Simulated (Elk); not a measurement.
# Core levels of Yb

```
Yb
1.0
    -2.15148    2.15148    2.15148
     2.15148   -2.15148    2.15148
     2.15148    2.15148   -2.15148
Yb
1
Direct
  0.00000 0.00000 0.00000
```

Structure from Materials Project entry mp-71 (possibly hypothetical), not relaxed further.

Semilocal functionals without a Hubbard term describe localised f shells poorly; where the shell is localised, the real material differs.

All numbers below come from DFT, PBE, all-electron APW+lo, Dirac cores, scalar-relativistic bands in Elk 11.2.3 with local patches.

Numerical set-up: a Γ-centred 11×11×11 k mesh, Fermi–Dirac smearing of 0.0816 eV, R·Kmax = 8 on the mean sphere radius, lmax = 10, no spin polarisation; no run of a second program bears this one out, and levels, gaps and moments can depend on Elk's basis and start.

Levels are Kohn–Sham eigenvalues in eV below the Fermi level. Cores are solved by the Dirac equation on point nuclei, without Breit or QED terms; the bands are scalar-relativistic. These are initial-state values: measured binding energies are usually larger (except deep s levels of the heaviest atoms), while splittings and shifts carry over better.

List the core levels of Yb.

1s 61167.0, 2s 10355.1, 2p1/2 9875.6, 2p3/2 8828.5, 3s 2332.3, 3p1/2 2121.0, 3p3/2 1898.76, 3d3/2 1539.66, 3d5/2 1491.10, 4s 457.04, 4p1/2 371.56, 4p3/2 321.22, 4d3/2 180.78, 4d5/2 171.61.

What are the spin–orbit splittings of the core shells of Yb?

2p 1047.1 eV, 3p 222.2 eV, 3d 48.6 eV, 4p 50.3 eV, 4d 9.2 eV.

Timing: the Elk run behind this took 39 s on one thread (processor not recorded).
